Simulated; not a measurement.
# YTl: levels along high-symmetry lines

```yaml
crystal:
  lattice:
    - [3.77760, 0.00000, 0.00000]
    - [0.00000, 3.77760, 0.00000]
    - [0.00000, 0.00000, 3.77760]
  atoms:
    - { symbol: Y, position: [0.50000, 0.50000, 0.50000] }
    - { symbol: Tl, position: [0.00000, 0.00000, 0.00000] }
```

Atoms are numbered in the order listed.

Structure from Materials Project entry mp-11575 (possibly hypothetical), not relaxed further.

Method: DFT, PBE, all-electron LAPW, Dirac equation with spin-orbit coupling.

The runs use a Γ-centred 11×11×11 k mesh, Fermi–Dirac smearing of 0.08 eV, basis error target 0.5 meV/atom, no spin polarisation.

Points in fractions of the reciprocal vectors of this cell: Γ (0, 0, 0), X (0, 0.5, 0), M (0.5, 0.5, 0), R (0.5, 0.5, 0.5). The path joins them by straight lines in the order Γ–X–M–Γ–R–X–R–M; legs that retrace an earlier one aren't tabulated. Energies are in eV from the Fermi level.

(1) Is there a gap?

(2) List the levels between -20 and 5 eV at the symmetry points.

## Answers

(1) none: bands cross the Fermi level, a metal.

(2) 
Γ: -12.75 (×4), -10.64 (×4), -10.48 (×2), -8.87 (×2), -0.13 (×4), 1.89 (×2), 3.37 (×4), 3.48 (×2), 3.52 (×4)
X: -12.74 (×2), -12.68 (×2), -10.62 (×2), -10.51 (×2), -10.50 (×2), -6.77 (×2), -4.12 (×2), 0.00 (×2), 0.36 (×2), 0.78 (×2), 3.31 (×2), 4.35 (×2)
M: -12.75 (×2), -12.71 (×2), -10.67 (×2), -10.62 (×2), -10.41 (×2), -6.24 (×2), -1.81 (×2), -1.21 (×2), -0.11 (×2), 2.30 (×2), 2.32 (×2), 4.05 (×2), 4.44 (×2)
R: -12.67 (×4), -10.66 (×2), -10.39 (×4), -4.24 (×2), -2.98 (×2), -2.23 (×4), 4.06 (×2), 4.20 (×4), 4.55 (×4)

The run behind this (2 atoms in its input) took 3.5 min (wall time) on one thread (processor not recorded). Command: `dft run input.yaml --threads 1 --pin off --max-ram 2048MiB --backend cpu --events-out ev --progress --plain --runs-dir out`. The program was a development build.
